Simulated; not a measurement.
# Stress against strain in ZnSe

```
CELL_PARAMETERS angstrom
0.00000 2.83380 2.83380
2.83380 0.00000 2.83380
2.83380 2.83380 0.00000
ATOMIC_POSITIONS crystal
Zn 0.00000 0.00000 0.00000
Se 0.75000 0.75000 0.75000
```

Atom numbers follow the list: Zn1, Se2.

The cell is COD entry 9008857, as deposited and not checked against the literature; nothing was relaxed.

Level of theory: DFT, PBE, all-electron LAPW, scalar-relativistic.

The runs use a Γ-centred 8×8×8 k mesh, Fermi–Dirac smearing of 0.03 eV, basis error target 1 meV/atom, no spin polarisation.

The strain is applied along the Cartesian axes of the cell as listed (the other components stay zero). Fractional coordinates are held (clamped ions).

σ is the change of stress from the unstrained cell, whose pressure is 2.12 GPa (positive in compression); in σ tension is positive, so slopes are stress–strain coefficients at that pressure.

Only quantities that a quadratic follows smoothly over the whole series are listed; rougher ones are left out.

```tsv
εzz	σzz (GPa)	σxx (GPa)
-0.0300	-2.75	-1.82
-0.0200	-1.81	-1.17
-0.0100	-0.90	-0.57
0.0000	0.00	0.00
0.0100	0.88	0.53
0.0300	2.56	1.49
```

**Question.** Fit the series and read off the stiffness at zero strain.

**Answer.** Least-squares fits y = p0 + p1 x + p2 x² to the rows give σzz (GPa): p1 = 88.5, p2 = -110; σxx (GPa): p1 = 55.1, p2 = -180. So C11 = 89 GPa and C12 = 55 GPa, which gives B = (C11 + 2 C12)/3 = 66 GPa.

**Question.** One run, at εzz = 0.0200, is withheld. Predict its row.

**Answer.** The fits give 1.73, 1.03; the run gave 1.73, 1.02.

Timing: 7 timed runs behind this (inputs of 2 atoms) needed 32 to 39 s of wall time each (median 32 s), on one thread of Arm Neoverse V2 (where recorded). Launch command of the longest: `dft run input.yaml --threads 1 --pin off --max-ram 2048MiB --backend cpu --events-out ev --progress --plain --runs-dir out`. Some hosts were shared, so the times are rough. The program was a development build.
